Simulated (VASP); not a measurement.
# TlCl (Fm-3m) in VASP: further runs, part 3 of 3

VASP 6.6.1. The steps go on from the part before.

## (4) Band structure, PBE

INCAR reads:

```
ALGO = Normal
EDIFF = 1E-7
ENCUT = 900
GGA = PE
ISIF = 2
ISMEAR = -1
LASPH = True
LCHARG = False
LREAL = False
LWAVE = False
NELM = 80
PREC = Accurate
SIGMA = 0.05
```

KPOINTS reads:

```
k-points
0
Gamma
  7 7 7
```

POSCAR reads:

```
TlCl
1.0
    0.0000000000      3.2195507644      3.2195507644
    3.2195507644      0.0000000000      3.2195507644
    3.2195507644      3.2195507644      0.0000000000
Tl Cl
1 1
Direct
    0.0000000000      0.0000000000      0.0000000000
    0.5000000000      0.5000000000      0.5000000000
```

KPOINTS_OPT reads:

```
path GXWKGLUWLK,UX
10
line-mode
reciprocal
 0.0000000000  0.0000000000  0.0000000000  G
 0.5000000000  0.0000000000  0.5000000000  X

 0.5000000000  0.0000000000  0.5000000000  X
 0.5000000000  0.2500000000  0.7500000000  W

 0.5000000000  0.2500000000  0.7500000000  W
 0.3750000000  0.3750000000  0.7500000000  K

 0.3750000000  0.3750000000  0.7500000000  K
 0.0000000000  0.0000000000  0.0000000000  G

 0.0000000000  0.0000000000  0.0000000000  G
 0.5000000000  0.5000000000  0.5000000000  L

 0.5000000000  0.5000000000  0.5000000000  L
 0.6250000000  0.2500000000  0.6250000000  U

 0.6250000000  0.2500000000  0.6250000000  U
 0.5000000000  0.2500000000  0.7500000000  W

 0.5000000000  0.2500000000  0.7500000000  W
 0.5000000000  0.5000000000  0.5000000000  L

 0.5000000000  0.5000000000  0.5000000000  L
 0.3750000000  0.3750000000  0.7500000000  K

 0.6250000000  0.2500000000  0.6250000000  U
 0.5000000000  0.0000000000  0.5000000000  X
```

Potentials or basis: VASP PAW PBE potentials, release 64 (Tl_d, Cl).

The run is started by

```bash
cat potpaw_PBE.64/Tl_d/POTCAR potpaw_PBE.64/Cl/POTCAR > POTCAR
mpirun -np 1 vasp_std > vasp.out
```

OUTCAR:

```text
EDIFF = 1E-7
   ENCUT = 900
   GGA = PE
   ISIF = 2
   ISMEAR = -1
   LASPH = True
   LREAL = False
   NELM = 80
   PREC = Accurate

 ion  position               nearest neighbor table
   1  0.000  0.000  0.000-   2 3.22   2 3.22   2 3.22   2 3.22   2 3.22   2 3.22
   2  0.500  0.500  0.500-   1 3.22   1 3.22   1 3.22   1 3.22   1 3.22   1 3.22

  LATTYP: Found a face centered cubic cell.
 ALAT       =     6.4391015288

  Lattice vectors:

 A1 = (   0.0000000000,   3.2195507644,   3.2195507644)
 A2 = (   3.2195507644,   0.0000000000,   3.2195507644)
 A3 = (   3.2195507644,   3.2195507644,   0.0000000000)

Analysis of symmetry for initial positions (statically):
=====================================================================
 Subroutine PRICEL returns:
 Original cell was already a primitive cell.

 Routine SETGRP: Setting up the symmetry group for a
 face centered cubic supercell.

 Subroutine GETGRP returns: Found 48 space group operations
 (whereof 48 operations were pure point group operations)
 out of a pool of 48 trial point group operations.

The static configuration has the point symmetry O_h .

Analysis of symmetry for dynamics (positions and initial velocities):
=====================================================================
 Subroutine PRICEL returns:
 Original cell was already a primitive cell.

 Routine SETGRP: Setting up the symmetry group for a
 face centered cubic supercell.

 Subroutine GETGRP returns: Found 48 space group operations
 (whereof 48 operations were pure point group operations)
 out of a pool of 48 trial point group operations.

The dynamic configuration has the point symmetry O_h .

 Subroutine INISYM returns: Found 48 space group operations
 (whereof 48 operations are pure point group operations),
 and found     1 'primitive' translations

[... 115 lines left out ...]
   LHFCALC =     F    Hartree Fock is set to
   AEXX    =    0.0000 exact exchange contribution
   IVDW    =     0    specifies the selected vdW correction
   LEPSILON=     F    determine dielectric tensor
   LRPA    =     F    only Hartree local field effects (RPA)
 non-spin polarized calculation
  energy-cutoff  :      900.00
  volume of cell :       66.74
 maximum number of plane-waves:      4111
 NGX is ok and might be reduce to    48
   NGX = 23   NGY = 23   NGZ = 23

 number of electron      19.9999999 magnetization

 Free energy of the ion-electron system (eV)
  ---------------------------------------------------
  ext. energy  EPLUGINS =         0.00000000
  ---------------------------------------------------
  free energy    TOTEN  =        -6.10257365 eV

  energy without entropy =       -6.10257365  energy(sigma->0) =       -6.10257365

 E-fermi :   2.4964     XC(G=0):  -8.1712

 val. band max:        1.4812697159   @ k =   0.4286   0.0000   0.0000
 cond. band min:       4.2049256975   @ k =   0.4286   0.0000   0.0000
 fundamental gap:      2.7236559816
 Fermi energy:         2.4963602286

 k-point     1 :       0.0000    0.0000    0.0000
  band No.  band energies     occupation
      1     -12.2286      2.00000
      2      -8.1710      2.00000
      3      -8.1710      2.00000
      4      -8.1710      2.00000
      5      -8.1487      2.00000
      6      -8.1487      2.00000
      7      -2.4070      2.00000
      8      -0.2328      2.00000
      9      -0.2328      2.00000
     10      -0.2328      2.00000
     11       8.5125      0.00000
     12       8.5125      0.00000
     13       8.5125      0.00000
     14      10.5694      0.00000
[... 309 lines left out ...]
      1     -12.0699      2.00000
      2      -8.1679      2.00000
      3      -8.1558      2.00000
      4      -8.1484      2.00000
      5      -8.1184      2.00000
      6      -8.0671      2.00000
      7      -2.6492      2.00000
      8      -1.1151      2.00000
      9      -0.7612      2.00000
     10       0.6415      2.00000
     11       5.8048      0.00000
     12       6.6146      0.00000
     13       6.8318      0.00000
     14      10.8201      0.00000

------------------------ aborting loop because EDIFF is reached ----------------------------------------

  FORCE on cell =-STRESS in cart. coord.  units (eV):
  Direction    XX          YY          ZZ          XY          YZ          ZX
  --------------------------------------------------------------------------------------
  -------------------------------------------------------------------------------------
  Total        0.3563791      0.3563791      0.3563791      0.0000000      0.0000000     -0.0000000
  in kB        8.5547435      8.5547435      8.5547435      0.0000000      0.0000000     -0.0000000
  external PRESSURE =       8.5547435 kB  Pullay stress =       0.0000000 kB

 VOLUME and BASIS-vectors are now :
 -----------------------------------------------------------------------------
  energy-cutoff  :      900.00
  volume of cell :       66.74
      direct lattice vectors                 reciprocal lattice vectors
     0.000000000  3.219550764  3.219550764    -0.155301170  0.155301170  0.155301170
     3.219550764  0.000000000  3.219550764     0.155301170 -0.155301170  0.155301170
     3.219550764  3.219550764  0.000000000     0.155301170  0.155301170 -0.155301170

 POSITION                                       TOTAL-FORCE (eV/Angst)
 -----------------------------------------------------------------------------------
      0.00000      0.00000      0.00000         0.000000      0.000000      0.000000
      3.21955      3.21955      3.21955         0.000000      0.000000     -0.000000
 -----------------------------------------------------------------------------------
    total drift:                               -0.000000     -0.000000     -0.000000

  FREE ENERGIE OF THE ION-ELECTRON SYSTEM (eV)
  ---------------------------------------------------
  free  energy   TOTEN  =        -6.1025736471 eV

  energy  without entropy=       -6.1025736470  energy(sigma->0) =       -6.10257365
```

It took 74 s on 1 thread of Intel Xeon 6975P-C (Granite Rapids), shared host; peak memory 0.32 GiB.

Results:

* Free energy: -6.1026 eV
* Pressure: 0.9 GPa
* Band gap on the k mesh: 2.72 eV, direct
* Band gap along the path: 2.43 eV, direct

Levels at the corners of the path, in eV from the valence-band top:
```csv
point,band 6,band 7,band 8,band 9,band 10,band 11,band 12,band 13,band 14
Γ,-9.75,-4.00,-1.83,-1.83,-1.83,6.92,6.92,6.92,8.97
X,-9.63,-3.52,-3.03,-2.28,-2.28,5.01,6.24,6.24,6.54
X,-9.63,-3.52,-3.03,-2.28,-2.28,5.01,6.24,6.24,6.54
W,-9.66,-4.13,-2.66,-2.66,-0.93,4.42,5.06,5.06,9.84
W,-9.66,-4.13,-2.66,-2.66,-0.93,4.42,5.06,5.06,9.84
K,-9.66,-4.21,-2.82,-2.05,-1.33,4.39,4.98,5.58,8.26
K,-9.66,-4.21,-2.82,-2.05,-1.33,4.39,4.98,5.58,8.26
Γ,-9.75,-4.00,-1.83,-1.83,-1.83,6.92,6.92,6.92,8.97
Γ,-9.75,-4.00,-1.83,-1.83,-1.83,6.92,6.92,6.92,8.97
L,-9.72,-5.00,-1.66,-1.66,0.00,2.43,4.78,4.78,9.45
L,-9.72,-5.00,-1.66,-1.66,0.00,2.43,4.78,4.78,9.45
U,-9.66,-4.21,-2.82,-2.05,-1.33,4.39,4.98,5.58,8.26
U,-9.66,-4.21,-2.82,-2.05,-1.33,4.39,4.98,5.58,8.26
W,-9.66,-4.13,-2.66,-2.66,-0.93,4.42,5.06,5.06,9.84
W,-9.66,-4.13,-2.66,-2.66,-0.93,4.42,5.06,5.06,9.84
L,-9.72,-5.00,-1.66,-1.66,0.00,2.43,4.78,4.78,9.45
L,-9.72,-5.00,-1.66,-1.66,0.00,2.43,4.78,4.78,9.45
K,-9.66,-4.21,-2.82,-2.05,-1.33,4.39,4.98,5.58,8.26
U,-9.66,-4.21,-2.82,-2.05,-1.33,4.39,4.98,5.58,8.26
X,-9.63,-3.52,-3.03,-2.28,-2.28,5.01,6.24,6.24,6.54
```

Caveat: spin-orbit coupling is left out, which as a rule narrows the gap of such compounds by several tenths of an eV; the mesh misses the band edges, which the band path finds closer together. Expect the measured gap to be larger: semilocal functionals such as PBE lack the derivative discontinuity.

## (5) Band structure, PBE

INCAR is that of step 4.

KPOINTS is that of step 4.

POSCAR is that of step 4.

KPOINTS_OPT is that of step 4.

Potentials or basis: VASP PAW PBE potentials, release 64 (Tl, Cl).

The run is started by

```bash
cat potpaw_PBE.64/Tl/POTCAR potpaw_PBE.64/Cl/POTCAR > POTCAR
mpirun -np 1 vasp_std > vasp.out
```

It took 68 s on 1 thread of Intel Xeon 6975P-C (Granite Rapids), shared host; peak memory 0.33 GiB.

The run converged. Its results:

```yaml
Free_energy: -6.1498 eV
Pressure: 0.5 GPa
Band_gap_on_the_k_mesh: 2.72 eV, direct
Band_gap_along_the_path: 2.43 eV, direct
```

Levels at the corners of the path, in eV from the valence-band top:
```
point  band 2  band 3  band 4  band 5  band 6  band 7  band 8  band 9
    Γ   -4.02   -1.81   -1.81   -1.81    6.89    6.89    6.89    8.60
    X   -3.54   -3.02   -2.26   -2.26    5.01    6.23    6.23    6.44
    X   -3.54   -3.02   -2.26   -2.26    5.01    6.23    6.23    6.44
    W   -4.15   -2.65   -2.65   -0.93    4.42    5.06    5.06    9.47
    W   -4.15   -2.65   -2.65   -0.93    4.42    5.06    5.06    9.47
    K   -4.23   -2.81   -2.05   -1.33    4.39    4.99    5.58    8.03
    K   -4.23   -2.81   -2.05   -1.33    4.39    4.99    5.58    8.03
    Γ   -4.02   -1.81   -1.81   -1.81    6.89    6.89    6.89    8.60
    Γ   -4.02   -1.81   -1.81   -1.81    6.89    6.89    6.89    8.60
    L   -5.02   -1.68   -1.68    0.00    2.43    4.78    4.78    9.08
    L   -5.02   -1.68   -1.68    0.00    2.43    4.78    4.78    9.08
    U   -4.23   -2.81   -2.05   -1.33    4.39    4.99    5.58    8.03
    U   -4.23   -2.81   -2.05   -1.33    4.39    4.99    5.58    8.03
    W   -4.15   -2.65   -2.65   -0.93    4.42    5.06    5.06    9.47
    W   -4.15   -2.65   -2.65   -0.93    4.42    5.06    5.06    9.47
    L   -5.02   -1.68   -1.68    0.00    2.43    4.78    4.78    9.08
    L   -5.02   -1.68   -1.68    0.00    2.43    4.78    4.78    9.08
    K   -4.23   -2.81   -2.05   -1.33    4.39    4.99    5.58    8.03
    U   -4.23   -2.81   -2.05   -1.33    4.39    4.99    5.58    8.03
    X   -3.54   -3.02   -2.26   -2.26    5.01    6.23    6.23    6.44
```

Caveat: spin-orbit coupling is left out, which as a rule narrows the gap of such compounds by several tenths of an eV; the mesh misses the band edges, which the band path finds closer together.

## (6) For comparison

An earlier run on the cell as given: functional PBE; potentials or basis VASP PAW PBE potentials, release 64 (Tl_d, Cl); cutoff 520 eV; k mesh 7 × 7 × 7; occupations fermi-dirac, width 0.05 eV; no spin polarisation.

- Pressure: 0.8 GPa
- Band gap on the k mesh: 2.72 eV, direct

## (7) Summary

```tsv
task	level	potentials or basis	cutoff (eV)	gap on the mesh (eV)	pressure (GPa)
band structure	SCAN	VASP PAW PBE potentials, release 64 (Tl_d, Cl)	520	2.98	-0.4
band structure	TPSS	VASP PAW PBE potentials, release 64 (Tl_d, Cl)	520	2.91	0.6
band structure	PBE	VASP PAW PBE potentials, release 64 (Tl_d, Cl)	900	2.72	0.9
band structure	PBE	VASP PAW PBE potentials, release 64 (Tl, Cl)	900	2.72	0.5
single point	PBE	VASP PAW PBE potentials, release 64 (Tl_d, Cl)	520	2.72	0.8
```

Alike in all rows: no spin polarisation; cell as given; k mesh 7 × 7 × 7; smearing fermi-dirac 0.05 eV.

Caveats: spin-orbit coupling is left out, which as a rule narrows the gap of such compounds by several tenths of an eV; the mesh misses the band edges, which the band path finds closer together (some runs); the PAW data sets were made with another functional, which shifts forces and pressure a little (some runs); an odd mesh through Γ misses points on the zone boundary, where band edges often lie (some runs).

Absolute energies hang on the potentials; compare differences alone.
